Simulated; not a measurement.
ThSi2:

```
Th Si
1.0
    -2.06300    2.06300    7.17300
     2.06300   -2.06300    7.17300
     2.06300    2.06300   -7.17300
Th Si
2 4
Direct
  0.75000 0.25000 0.50000
  0.00000 0.00000 0.00000
  0.58350 0.58350 0.00000
  0.33350 0.83350 0.50000
  0.16650 0.66650 0.50000
  0.41650 0.41650 0.00000
```

Base run:

```yaml
Program: an electronic-structure code
Functional: LDA
Potentials_or_basis: built-in PAW
Cutoff: "420 eV (not typed: the program's choice for these potentials)"
k_mesh: 7 × 7 × 7
Occupations: fermi-dirac, width 0.05 eV
Spin: no spin polarisation
Hubbard_terms: Th f U = 5 eV
```

Its results: band gap on the k mesh none (metal or under the smearing width); pressure -0.5 GPa; largest force 0.018 eV/Å.

Q: After a change of settings the same cell gave: band gap on the k mesh none (metal or under the smearing width); pressure 1.4 GPa; largest force 0.028 eV/Å. Which change was it?
A. hubbard terms from Th f U = 5 eV to Th f U = 4 eV
B. hubbard terms from Th f U = 5 eV to none; hubbard projectors from ortho-atomic (the default) to none
C. hubbard terms from Th f U = 5 eV to Th f U = 8 eV

A: C.

Caveats: the magnetic or orbital state may not be the lowest; spin-orbit coupling is left out, which moves the levels of the heavy elements; U without spin polarisation on a metal has little footing; the PAW data sets come from PBE, with cores solved anew for the run's functional, which leaves a small shift of forces and pressure; the U is typed as a test and isn't derived for this compound.

Wall times with 6 atoms in the input: LDA single point, 4 s; LDA+U single point (6 runs), 6 to 8.8 s each. They ran on 2 threads of Arm Neoverse V2. Launch command: `dft run input.yaml --threads 2 --pin off --max-ram 5632MiB --backend cpu --events-out ev --progress --plain --runs-dir out`. The times give a sense of scale, and aren't a controlled comparison. The hosts were shared, and the program was a development build.
